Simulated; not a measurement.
Structure relaxation of Sc3InB

Level of theory: DFT PBE, scalar-relativistic, plane waves, PAW. Cutoff 420 eV, Γ-centred k mesh, Gaussian smearing, no spin polarisation in the final step.

The start is a database structure of Sc3InB, space group Pm-3m (No. 221).

```xyz
5
Lattice="4.5600 0.0000 0.0000 0.0000 4.5600 0.0000 0.0000 0.0000 4.5600" Properties=species:S:1:pos:R:3 pbc="T T T"
Sc    0.0000    2.2800    2.2800
Sc    2.2800    0.0000    2.2800
Sc    2.2800    2.2800    0.0000
In    0.0000    0.0000    0.0000
B     2.2800    2.2800    2.2800
```

Steps on the 4×4×4 mesh (5 atoms). 4 of 4 steps are shown, and the free energy counts from the last. Trial steps that were taken back and renewals of the plane-wave basis can be among the rows.

```tsv
step	ΔF (meV/atom)	V (Å³/atom)	P (GPa)
1	37.5	18.96	7.73
2	7.2	21.38	-2.66
3	0.6	20.71	-0.32
4	0.0	20.71	-0.31
```

A final relaxation ran on a 8×8×8 mesh. The relaxed crystal, Pm-3m (No. 221):

```cif
data_structure
_symmetry_space_group_name_H-M 'Pm-3m'
_symmetry_Int_Tables_number 221
_cell_length_a 4.6885
_cell_length_b 4.6885
_cell_length_c 4.6885
_cell_angle_alpha 90.000
_cell_angle_beta 90.000
_cell_angle_gamma 90.000
_cell_volume 103.06
loop_
_atom_site_label
_atom_site_type_symbol
_atom_site_symmetry_multiplicity
_atom_site_Wyckoff_symbol
_atom_site_fract_x
_atom_site_fract_y
_atom_site_fract_z
_atom_site_occupancy
Sc1 Sc 3 c 0.00000 0.50000 0.50000 1
In1 In 1 a 0.00000 0.00000 0.00000 1
B1 B 1 b 0.50000 0.50000 0.50000 1
```

| Item | Value |
| --- | --- |
| Volume per atom | 20.61 Å³ |
| Density | 4.20 g/cm³ |
| Energy over the elements | -0.41 eV/atom |
| Gap on the 8×8×8 mesh | 0 eV (a metal) |

Energies over the elements count from the elements' standard structures at the same level, with no empirical corrections.

The final run used a 8×8×8 mesh on its 5-atom cell and 0.10 eV smearing. The k mesh leaves about 4 meV/atom of noise in metals.

Symmetry constrained the relaxation, so the result can be a saddle point.

Cost: 3 runs of about 0.53 core-minutes in all, on Intel Xeon Platinum 8375C (Ice Lake) (shared hosts).